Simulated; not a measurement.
**ThB₂Ru₃: frozen-core PAW against all-electron methods**

```
CELL_PARAMETERS angstrom
5.52800 0.00000 0.00000
-2.76400 4.78739 0.00000
0.00000 0.00000 3.07000
ATOMIC_POSITIONS crystal
Th 0.00000 0.00000 0.00000
B 0.33333 0.66667 0.00000
B 0.66667 0.33333 0.00000
Ru 0.50000 0.00000 0.50000
Ru 0.50000 0.50000 0.50000
Ru 0.00000 0.50000 0.50000
```

Atom numbers follow the list: Th1, B2, B3, Ru4, Ru5, Ru6.

The cell is COD entry 4331431, as deposited and not checked against the literature; nothing was relaxed.

Spin–orbit coupling is left out, though it moves levels of the heavy atoms by tenths of an eV or more.

Methods: DFT, PBE, PAW with the program's default frozen-core files, scalar-relativistic; DFT, PBE, all-electron PAW with datasets made for the crystal, scalar-relativistic; DFT, PBE, all-electron LAPW, scalar-relativistic.

For PAW: a Γ-centred 6×6×9 k mesh, Fermi–Dirac smearing of 0.05 eV, cutoff 420 eV, no spin polarisation. The crystal-made all-electron datasets (AE datasets) take a cutoff of 300 eV at this cell. LAPW targets a basis error of 0.5 meV/atom. The runs share mesh, smearing and spin set-up. Plane-wave (PAW) pressures include the program's estimate of the Pulay term.

Stress and pressure are positive in compression.

No spin–orbit coupling: at heavy atoms the gradients can be off by tens of per cent for that reason.

In a metal, gradients converge slowly with the k mesh: the values move by tens of per cent from one mesh to another, at times in sign, so only the comparison on one mesh counts.

Levels count from the Fermi level.

| quantity | PAW | AE datasets | LAPW |
| --- | --- | --- | --- |
| pressure (GPa) | 1.90 | 1.87 | 1.87 |
| stress xx (GPa) | 2.07 | 2.04 | 2.03 |
| stress zz (GPa) | 1.56 | 1.54 | 1.53 |
| highest filled level at Γ (eV) | -0.921 | -0.921 | -0.921 |
| lowest empty level at Γ (eV) | 0.090 | 0.092 | 0.092 |
| highest filled level at L (eV) | -0.261 | -0.261 | -0.261 |
| lowest empty level at L (eV) | 0.404 | 0.403 | 0.403 |
| highest filled level at M (eV) | -0.111 | -0.110 | -0.110 |
| lowest empty level at M (eV) | 0.130 | 0.131 | 0.131 |
| field gradient Vzz at Th1 (10²¹ V/m²) | 89.94 | 89.77 | – |
| field gradient Vzz at Ru4 (10²¹ V/m²) | -6.33 | -6.80 | – |

PAW's pressure differs from the LAPW value by +0.03 GPa.

Time and hardware: 3 timed runs behind this (inputs of 6 atoms) took 25 to 88 s of wall time each, on 2 threads (processor not recorded). The program was a development build.
